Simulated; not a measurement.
Notes on RbLaS2

```xyz
4
Lattice="4.3528 0.0000 0.0000 -2.1764 3.7697 0.0000 -2.1764 1.2566 7.7445" Properties=species:S:1:pos:R:3 pbc="T T T"
La    0.0000    2.5131    3.8722
S    -2.1764    3.7697    5.4296
S     2.1764    1.2566    2.3148
Rb    0.0000    0.0000    0.0000
```

Method: r2SCAN, no spin polarisation; PAW, plane waves to 500 eV, 7×7×7 Γ-centred mesh, cold occupations (width 0.1247 eV), atoms fixed.

Task: Give the Bader charges.

Result: Bader charges in e: Rb +0.81, La +1.95, S -1.38. In the mean La gives up most and S takes most.

Task: Which atom feels the largest force, and which way?

Result: The largest is on S2 (and as large on other atoms): 0.23 eV/Å, components (0.00, 0.00, -0.23). It makes 58° with the line to a nearest neighbour, La1 at 2.96 Å.

Task: Is there a gap, and of what kind?

Result: The gap is 2.99 eV, indirect (the least direct gap found is 3.21 eV).

Task: Which orbitals make up the band edges?

Result: Within 0.7 eV of the edges, the states project mainly on S p (89 %) below the gap and on La d (56 %) and La f (28 %) above it.

Origin: a database entry at a rescaled volume. Caveats: f levels without a U or exact exchange are poorly placed.

The run behind this (4 atoms in its input) took 44 s of wall time on one thread (processor not recorded). The program was a development build.
